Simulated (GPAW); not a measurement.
Here is a GPAW 26.7.0 calculation.

The input run.py:

```python
from ase import Atoms
from ase.calculators.mixing import SumCalculator
from ase.filters import FrechetCellFilter
from ase.io import write
from ase.optimize import BFGS
from dftd3.ase import DFTD3
from gpaw import GPAW, PW, setup_paths

setup_paths.insert(0, '.')

atoms = Atoms(['Ti', 'B', 'B'],
              cell=[[3.0292, 0.0, 0.0],
                    [-1.5146, 2.6233641531, 0.0],
                    [0.0, 0.0, 3.2284]],
              scaled_positions=[[0.0, 0.0, 0.0],
                                [0.6666666667, 0.3333333333, 0.5],
                                [0.3333333333, 0.6666666667, 0.5]],
              pbc=True)

calc = GPAW(mode=PW(800),
            xc='PBEsol',
            kpts={'size': (7, 7, 6), 'gamma': True},
            occupations={'name': 'fermi-dirac', 'width': 0.05},
            nbands=20,
            convergence={'density': 1e-05, 'forces': 0.0001},
            maxiter=150,
            txt='gpaw.txt')
atoms.calc = SumCalculator([calc, DFTD3(method='pbesol', damping='d3bj')])
opt = BFGS(FrechetCellFilter(atoms), trajectory='relax.traj', logfile='-')
done = opt.run(fmax=0.02, steps=60)
calc.write('gs.gpw')
write('result.traj', atoms)
print('Converged:', done)
print('Cell:', atoms.cell.cellpar().round(4))
print('Volume:', round(atoms.get_volume(), 4))
print(atoms.get_scaled_positions().round(5))
```

Potentials or basis: PAW data sets generated in the run's folder for this functional, pw.

The run is started by

```bash
$ gpaw-setup -f PBEsol B Ti
$ OMP_NUM_THREADS=1 python run.py
```

(1) What does it give for the space group after relaxing (to 0.05 Å)?

(2) What does it give for the dispersion energy per atom?

(3) What does it give for the relaxed volume?

Answers

(1) P6/mmm (No. 191).

(2) -0.386 eV.

(3) 8.16 Å³/atom.

Caveat: the real-space grid changes only in steps as the cell moves; pairwise dispersion overbinds metals, which lowers pressure and volume.

The PBEsol+D3(BJ) cell relaxation behind this (3 atoms in its input) took 46 s on one thread of Intel Xeon 6975P-C (Granite Rapids). The host was shared with other jobs, which can slow a run.
